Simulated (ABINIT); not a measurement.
TlCl:

```
Tl Cl
1.0
     3.83400    0.00000    0.00000
     0.00000    3.83400    0.00000
     0.00000    0.00000    3.83400
Tl Cl
1 1
Direct
  0.00000 0.00000 0.00000
  0.50000 0.50000 0.50000
```

Base run:

- Program: ABINIT 10.8.3 (patched build)
- Functional: revPBE
- Potentials or basis: PseudoDojo NC SR PBE v0.4.1 standard
- Cutoff: 844 eV
- k mesh: 5 × 5 × 5
- Occupations: fermi-dirac, width 0.05 eV
- Spin: no spin polarisation

Its results: band gap on the k mesh 3.00 eV, direct; pressure 2.8 GPa.

Task: The run is repeated on the same cell with these changes: functional from revPBE to PBEsol; potentials or basis from PseudoDojo NC SR PBE v0.4.1 standard to PseudoDojo NC SR PBEsol v0.4.1 standard; cutoff from 844 eV to 735 eV. What comes out?

Result: Band gap on the k mesh 2.81 eV, direct; pressure -1.5 GPa.

Caveats: spin-orbit coupling is left out, which as a rule narrows the gap of such compounds by several tenths of an eV; an odd mesh through Γ misses points on the zone boundary, where band edges often lie; the potentials were made for another functional, which shifts forces and pressure (some runs); the cutoff is short for stress, so the pressure is rough (some runs).

Wall times with 2 atoms in the input: PBEsol single point, 11 s; revPBE single point, 15 s. They ran on one thread of Arm Neoverse V1. Launch command: `abinit run.abi > log 2>&1`. Each time covers all that its run computed. The hosts were shared with other jobs, which can slow a run.
